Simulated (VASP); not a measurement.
**NbRu in VASP: the effect of dispersion**

NbRu:

```xyz
2
Lattice="3.0000 0.0000 0.0000 0.0000 3.0000 0.0000 0.0000 0.0000 3.3800" Properties=species:S:1:pos:R:3 pbc="T T T"
Ru    1.5000    1.5000    1.6900
Nb    0.0000    0.0000    0.0000
```

Alike in all runs:

| Quantity | Value |
| --- | --- |
| Program | VASP 6.6.1 |
| Task | relaxation of cell and atoms |
| Functional | r2SCAN |
| Potentials or basis | VASP PAW PBE potentials, release 64 (Ru_pv, Nb_sv) |
| Cutoff | 600 eV |
| k mesh | 9 × 9 × 8 |
| Occupations | fermi-dirac, width 0.05 eV |
| Spin | no spin polarisation |

Each run relaxes the cell or the atoms first.

```csv
dispersion,target pressure,relaxed volume (Å³/atom)
D3(BJ),-,15.59
D4,-,15.72
rVV10,-,15.70
none,10 GPa,?
```

**Question.** What does the run with dispersion none give?

**Answer.** Relaxed volume 15.22 Å³/atom.

Caveats: the PAW data sets were made with another functional, which shifts forces and pressure a little; pairwise dispersion overbinds metals, which lowers pressure and volume (some runs); the cell is relaxed towards a set pressure, so the enthalpy falls and the energy may rise (some runs).

Time and hardware: 4 timed runs behind this (inputs of 2 atoms) needed 5.1 to 10 min of wall time each, on one MPI rank of Intel Xeon Platinum 8488C (Sapphire Rapids). Of these: r2SCAN cell relaxation, 5.1 min; r2SCAN+D3(BJ) cell relaxation, 9 min. The times give a sense of scale, and aren't a controlled comparison. The hosts were shared with other jobs, which can slow a run.
